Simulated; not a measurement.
## Al3Cu at several levels of theory

One geometry, relaxed with PBE, and single points on it; plane waves with PAW potentials, scalar-relativistic unless the row names spin-orbit coupling. No spin polarisation. Meshes are on the primitive cell of 4 atoms. Gaps are the least over mesh and band path; pressure is positive in compression. Smearing is Gaussian, 0.10 eV.

```
Al Cu
1.0
     2.80298    0.00000    0.00000
     0.00000    2.80298    0.00000
     0.00000    0.00000    7.67580
Al Cu
3 1
Direct
  0.00000 0.00000 0.50000
  0.50000 0.50000 0.22278
  0.50000 0.50000 0.77722
  0.00000 0.00000 0.00000
```

```csv
level,cutoff (eV),k mesh,gap (eV),pressure (GPa),rough cost with bands (core-min)
PBE,420,16×16×6,0,0.0,1.6
```

Problem. What do r2SCAN, PBEsol give on the same cell?

Solution.
| level | cutoff (eV) | k mesh | gap (eV) | pressure (GPa) | rough cost with bands (core-min) |
| --- | --- | --- | --- | --- | --- |
| r2SCAN | 500 | 16×16×6 | 0 | -3.3 | 2.4 |
| PBEsol | 420 | 16×16×6 | 0 | -2.7 | 1.5 |

Hardware used for the timed runs behind this: one thread of Intel Xeon Platinum 8259CL (Skylake/Cascade Lake). The hosts were shared, and the program was a development build.
